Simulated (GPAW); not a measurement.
Runs of GPAW 26.7.0 on Al2O3. The typed cell holds 10 atoms: a = 5.281 Å, b = 5.281 Å, c = 5.146 Å, α = 110.92°, β = 110.92°, γ = 65.83°. The cell comes from a database or a generator and needn't be the stable form of this composition.

```tsv
task	level	potentials or basis	smearing	maxiter	convergence	response ecut	response k mesh	response bands	gap on the mesh (eV)
single point	PBE	GPAW PAW data sets (gpaw-data 1.2.1), pw	fermi-dirac 0.05 eV	120	default	-	-	-	3.56
dielectric tensor	PBEsol	PAW data sets generated in the run's folder for this functional, pw	fermi-dirac 0.001 eV	150	-	80 eV	3 × 3 × 3	104	3.46
dielectric tensor	AM05	PAW data sets generated in the run's folder for this functional, pw	fermi-dirac 0.001 eV	150	-	80 eV	3 × 3 × 3	104	3.59
dielectric tensor	PBE	GPAW PAW data sets (gpaw-data 1.2.1), pw	fermi-dirac 0.001 eV	150	-	80 eV	3 × 3 × 3	104	3.56
dielectric tensor	RPBE	the program's PAW data sets (release 1.2.1) made for this functional, pw	fermi-dirac 0.001 eV	150	-	80 eV	3 × 3 × 3	104	(a)
```

Alike in all rows: no spin polarisation; cell all atoms moved at random, sigma 0.1 Å a component; k mesh 3 × 3 × 3; cutoff (eV) 600; the mesh is coarse, so values aren't converged.

Problem. Fill in the values left out.

Solution. (a) 3.71.

Caveats: all runs use coarse meshes; the long-wavelength limit can be off by a per cent or two (some runs); an odd mesh through Γ misses points on the zone boundary, where band edges often lie (some runs).

Time and hardware: 5 timed runs behind this (inputs of 10 atoms) took 62 s to 6.8 min of wall time each (median 6.7 min), on one thread of Arm Neoverse V1. Of these: PBE single point, 62 s. The hosts were shared with other jobs, which can slow a run.
